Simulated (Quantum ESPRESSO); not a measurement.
Crystal: NiS.

```
Ni S
1.0
     3.42500    0.00000    0.00000
    -1.71250    2.96614    0.00000
     0.00000    0.00000    5.34000
Ni S
2 2
Direct
  0.00000 0.00000 0.50000
  0.00000 0.00000 0.00000
  0.66667 0.33333 0.75000
  0.33333 0.66667 0.25000
```

Base run:

- Program: Quantum ESPRESSO 7.5
- Functional: r2SCAN
- Potentials or basis: SG15 PBE 1.2
- Cutoff: 952 eV
- Density cutoff: 3810 eV
- k mesh: 6 × 6 × 4
- Occupations: fermi-dirac, width 0.05 eV
- Spin: collinear spin, ferromagnetic start
- Starting moments: [1.0, 1.0, 0.0, 0.0] μB

Its results: band gap on the k mesh none (metal or under the smearing width); net moment 0.00 μB per cell.

The run is repeated on the same cell with these changes: functional from r2SCAN to PBE; k mesh from 6 × 6 × 4 to 3 × 3 × 2. What comes out?

Band gap on the k mesh none (metal or under the smearing width); net moment 1.55 μB per cell; site moments Ni +0.57; S +0.15 μB.

Several settings changed at once, so the effect can't be laid on one alone.

Caveats: some runs use coarse meshes.

Wall-clock times with 4 atoms in the input: PBE single point, 36 s on 2 MPI ranks of Arm Neoverse N1; r2SCAN band structure, 28 min on 2 MPI ranks of Arm Neoverse V2. Each time covers all that its run computed. The hosts were shared, so the times are rough.
